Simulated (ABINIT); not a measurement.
Runs of ABINIT 10.8.3 (patched build) on YN. The structure is cubic, space group F-43m (No. 216). The conventional cell has a = 5.296 Å, b = 5.296 Å, c = 5.296 Å, α = 90.00°, β = 90.00°, γ = 90.00°. Y (site symmetry -43m) is surrounded by 4 N at 2.29 Å. N (site symmetry -43m) is surrounded by 4 Y at 2.29 Å. The cell comes from a database or a generator and needn't be the stable form of this composition.

```csv
level,gap on the mesh (eV),pressure (GPa)
revPBE,2.17,0.5
SCAN,(c),0.6
WC,1.99,-4.4
PW91,2.11,(b)
LDA,2.02,(a)
```

Alike in all rows: task single point; potentials or basis JTH PAW PBE v2.0; no spin polarisation; cell as given; k mesh 9 × 9 × 9; cutoff (eV) 844; smearing fermi-dirac 0.05 eV.

**Question.** Fill in the values left out.

**Answer.** (a) -7.1; (b) -1.5; (c) 2.44.

Caveats: the PAW data sets were made with another functional, which shifts forces and pressure a little; an odd mesh through Γ misses points on the zone boundary, where band edges often lie.

A k mesh can miss the band edges, and the runs leave out spin-orbit coupling on Y.

Runs at the PBE level aren't shown here.

Wall time of the runs with 2 atoms in the input: LDA single point, 26 s; WC single point, 27 s; revPBE single point, 29 s; PW91 single point, 35 s; SCAN single point, 87 s. They ran on one thread of Arm Neoverse V2. Launch command: `abinit run.abi > log 2>&1`. The times give a sense of scale, and aren't a controlled comparison. The hosts were shared with other jobs.
